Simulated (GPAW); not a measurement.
Input of a GPAW 26.7.0 run:

Contents of run.py:

```python
from ase.filters import FrechetCellFilter
from ase.io import read, write
from ase.optimize import LBFGS
from ase.units import GPa
from gpaw import GPAW, PW

atoms = read('CdS.xyz')

calc = GPAW(mode=PW(600),
            xc='M06-L',
            kpts={'size': (5, 5, 3), 'gamma': True},
            occupations={'name': 'fermi-dirac', 'width': 0.05},
            nbands=31,
            convergence={'density': 1e-06, 'energy': 1e-06, 'eigenstates': 1e-10},
            maxiter=150,
            txt='gpaw.txt')
atoms.calc = calc
opt = LBFGS(FrechetCellFilter(atoms, scalar_pressure=20 * GPa), trajectory='relax.traj', logfile='-')
done = opt.run(fmax=0.05, steps=100)
calc.write('gs.gpw')
write('result.traj', atoms)
print('Converged:', done)
print('Cell:', atoms.cell.cellpar().round(4))
print('Volume:', round(atoms.get_volume(), 4))
print(atoms.get_scaled_positions().round(5))
```

Contents of CdS.xyz:

```xyz
4
Lattice="4.1500000000 0.0000000000 0.0000000000 -2.0750000000 3.5940054257 0.0000000000 0.0000000000 0.0000000000 6.7370000000" Properties=species:S:1:pos:R:3 pbc="T T T"
Cd     2.0750000002      1.1980018084      3.3685000000
Cd    -0.0000000002      2.3960036173      0.0000000000
S      2.0750000002      1.1980018084      5.8948750000
S     -0.0000000002      2.3960036173      2.5263750000
```

Potentials or basis: GPAW PAW data sets (gpaw-data 1.2.1), pw.

The run is started by

```sh
$ OMP_NUM_THREADS=1 python run.py
```

(1) What does it give for the band gap on the k mesh?

(2) Predict the relaxed volume.

## Answers

(1) 2.05 eV, direct.

(2) 20.65 Å³/atom.

Caveat: the real-space grid changes only in steps as the cell moves; the volume moved by over 15 % at a fixed basis, so the end points are rough; the PAW data sets were made with another functional, which shifts forces and pressure a little.

Time and hardware: the M06-L cell relaxation behind this (4 atoms in its input) needed 23 min (wall time) on one thread of Arm Neoverse V1. The host was shared with other jobs, which can slow a run.
